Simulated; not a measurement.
# Equation of state of KMnF3 under PBEsol

```xyz
5
Lattice="4.1893 0.0000 0.0000 0.0000 4.1893 0.0000 0.0000 0.0000 4.1893" Properties=species:S:1:pos:R:3 pbc="T T T"
Mn    0.0000    0.0000    0.0000
K     2.0947    2.0947    2.0947
F     0.0000    0.0000    2.0947
F     0.0000    2.0947    0.0000
F     2.0947    0.0000    0.0000
```

The cell was scaled at fixed shape and fractions and run with an electronic-structure code, all-electron LAPW, scalar-relativistic; PBEsol, k mesh 6 × 6 × 6 on the cell of 5 atoms, fermi-dirac occupations of 0.05 eV, collinear spin, ferromagnetic start, no spin-orbit coupling. Energies are those that the program minimises, any entropy of the smearing included. The magnetic state is the one that the start led to, which needn't be the lowest.

| V (Å³/atom) | energy over the lowest row (meV/atom) |
| --- | --- |
| 13.8224 | 10.248 |
| 14.1165 | 3.834 |
| 14.4105 | 0.527 |
| 14.7046 | 0.000 |
| 14.9987 | ? |
| 15.2928 | 6.108 |
| 15.5869 | 12.243 |

Problem. Fit the third-order Birch-Murnaghan form, give V0, B0 and B′, and predict the energy left open.

Solution. With y = (V0/V)^(2/3), E = E0 + (9 V0 B0/16) [(y - 1)³ B′ + (y - 1)² (6 - 4y)]. Least squares through the rows shown give V0 = 14.6163 Å³/atom, E0 = -0.115 meV, B0 = 69.33 GPa (1 eV/Å³ = 160.218 GPa) and B′ = 4.65, with a largest miss of 0.003 meV. At V = 14.9987 the form with these constants gives 1.947 meV; the run gave 1.946 meV an atom.

The PBEsol equation of state behind this (5 atoms in its input) needed 3.4 min of wall time on 4 threads of Intel Xeon at 2.5 GHz (Skylake/Cascade Lake). The host was shared with other jobs. The program was a development build.
